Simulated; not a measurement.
# Axial (c/a) deformation path in CdAg

These are results of an electronic-structure code, DFT LDA, scalar-relativistic, plane waves, PAW, not measurements. The runs took a 420 eV cutoff, a Γ-centred 12×20×20 mesh and Gaussian smearing (0.15 eV). No spin polarisation. Energies are free energies at this smearing, counted from the undisturbed cell; pressure is positive in compression.

Reference structure (as given, not relaxed at this level; it stands at -7.2 GPa, and it needn't be the usual structure):

```
CELL_PARAMETERS angstrom
4.75954 0.00000 0.00000
0.00000 1.47540 2.70022
0.00000 -1.47540 2.70022
ATOMIC_POSITIONS crystal
Cd 0.50000 0.66056 0.66056
Ag 0.00000 0.33944 0.33944
```

At fixed volume and fractional coordinates, lengths along (0.000, 0.000, 1.000) are scaled against those across it; ρ is that ratio over its starting value. The cell is metallic on the mesh throughout.

```tsv
ρ	ΔE (meV/atom)	pressure (GPa)
0.850	31.5	-6.5
0.920	6.7	-7.3
1.000	0.0	-7.2
1.100	19.9	-5.9
1.200	65.1	-3.7
```

Time and hardware: 5 of the runs behind this (LDA single point; inputs of 2 atoms) took 19 to 24 s of wall time each (median 20 s), on one thread (processor not recorded). The program was a development build.
